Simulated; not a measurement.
Crystal: TiTeS.

```
CELL_PARAMETERS angstrom
3.60350 0.00000 0.00000
-1.80175 3.12072 0.00000
0.00000 0.00000 6.52559
ATOMIC_POSITIONS crystal
Te 0.00000 0.00000 0.74701
Ti 0.33333 0.66667 0.03327
S 0.66667 0.33333 0.21972
```

The cell comes from a database or a generator and needn't be the stable form of this composition.

| Property | Result |
| --- | --- |
| Program | unnamed code |
| Task | relaxation of cell and atoms |
| Functional | PBEsol |
| Potentials or basis | all-electron LAPW, scalar-relativistic |
| Basis error allowed | 0.002 eV/atom |
| k mesh | 9 × 9 × 4 |
| Occupations | fermi-dirac, width 0.05 eV |
| Spin | no spin polarisation |

At the start: volume 24.46 Å³/atom.

Question: Where does the relaxation end?

Answer: Over 6 steps the energy falls by 14.7 meV/atom and the volume is 22.28 Å³/atom (-8.9 %); space group P3m1 (No. 156, to 0.05 Å).

Step by step:
| step | energy change (eV) | largest force (eV/Å) | volume (Å³) |
| --- | --- | --- | --- |
| 1 | 0.0000 | 0.1910 | 73.38 |
| 2 | -0.0402 | 0.0344 | 67.49 |
| 3 | -0.0430 | 0.0499 | 67.38 |
| 4 | -0.0439 | 0.0279 | 66.71 |
| 5 | -0.0440 | 0.0008 | 66.85 |
| 6 | -0.0440 | 0.0007 | 66.85 |

Final structure:
```yaml
crystal:
  lattice:
    - [3.51251, 0.00000, 0.00000]
    - [-1.75626, 3.04192, 0.00000]
    - [0.00000, 0.00000, 6.25683]
  atoms:
    - { symbol: Te, position: [0.00000, 0.00000, 0.73169] }
    - { symbol: Ti, position: [0.33333, 0.66667, 0.03384] }
    - { symbol: S, position: [0.66667, 0.33333, 0.23446] }
```

Caveat: this functional lacks dispersion, which binds the layers, so the pressure and a relaxed spacing across them are unreliable.

Timing: the PBEsol cell relaxation behind this (3 atoms in its input) took 55 s (wall time) on 2 threads of Arm Neoverse V2, with a peak memory of 0.39 GiB. Launch command: `dft run input.yaml --threads 2 --pin off --max-ram 8192MiB --backend cpu --events-out ev --progress --plain --runs-dir out`. The host was shared with other jobs. The program was a development build.
